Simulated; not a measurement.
**HgPd: a sweep of the PAW cutoff**

An exercise on one series of results from a longer session: the logs are not shown, and one member is left open.

Computed with an electronic-structure code (DFT, PBE, PAW with the program's default frozen-core files, scalar-relativistic, unless a step's input says otherwise).

### The system as given

Symmetry: P4/mmm, No. 123, tetragonal system. Conventional cell: a = 3.030 Å, b = 3.030 Å, c = 3.692 Å, α = 90.00°, β = 90.00°, γ = 90.00°. Around Hg (site symmetry 4/mmm) lie 8 Pd at 2.83 Å and 4 Hg at 3.03 Å. Pd (site symmetry 4/mmm) has 8 Hg at 2.83 Å and 4 Pd at 3.03 Å in its first shell of neighbours.

Coordinates:

```
CELL_PARAMETERS angstrom
3.02995 0.00000 0.00000
0.00000 3.02995 0.00000
0.00000 0.00000 3.69200
ATOMIC_POSITIONS crystal
Hg 0.00000 0.00000 0.00000
Pd 0.50000 0.50000 0.50000
```

The cell comes from a crystallographic database entry that wasn't checked; take it as a given geometry, which may be far from equilibrium.

Atoms are numbered in the order of the input: Hg1, Pd2.

The first run:

The input, input.yaml:

```yaml
crystal:
  lattice:
    - [3.0299525574, 0.0, 0.0]
    - [0.0, 3.0299525574, 0.0]
    - [0.0, 0.0, 3.692]
  atoms:
    - { symbol: Hg, position: [0.0, 0.0, 0.0] }
    - { symbol: Pd, position: [0.5, 0.5, 0.5] }
kpoints:
  mp_grid: { grid: [11, 11, 9] }
scf:
  occupations: { method: fermi_dirac, width: 0.05 }
hamiltonian:
  xc: pbe
  pseudopotentials: { kind: paw }
output:
  forces: true
  stress: true
  eigenvalues: true
  efg: { contact_densities: true }
basis:
  ecutwfc: 150
```

Run with:

```sh
> dft run input.yaml --threads 1 --pin off --max-ram 2048MiB --backend cpu --events-out ev --progress --plain --runs-dir out
```

Steps of the session up to this table: With PAW files, cutoff 150 eV; With PAW files, cutoff 300 eV; With PAW files, cutoff 350 eV; With PAW files, cutoff 500 eV; With PAW files, cutoff 600 eV.

One of the session's tables, all rows but one given; the rest of the session is left out.

| cutoff (eV) | pressure (GPa) |
| --- | --- |
| 150 | -57.39 |
| 300 | ? |
| 350 | 8.26 |
| 500 | 8.28 |
| 600 | 8.27 |

Estimate the missing values for cutoff (eV) = 300.

Worked estimate for «pressure (GPa)». A straight line through the neighbours (150, -57.39) and (350, 8.26) gives -57.39 + (8.26 + 57.39) × (300 − 150) / (350 − 150) = -8.15; a parabola fitted to 3 rows on both sides gives -1.12.

**Answer.** pressure (GPa): 7.87. In «pressure (GPa)» the line misses by -16.02 and the parabola by -8.99.

Energies are those extrapolated to zero smearing.

Caveats from the session: Warnings in the runs' records: gradients without spin orbit, cutoff below recommended.

Timing: 5 timed runs behind this (inputs of 2 atoms) needed 5 to 7.5 s of wall time each (median 6 s), on one thread of Intel Xeon Platinum 8259CL (Skylake/Cascade Lake). The hosts were shared, so the times are rough. The program was a development build.
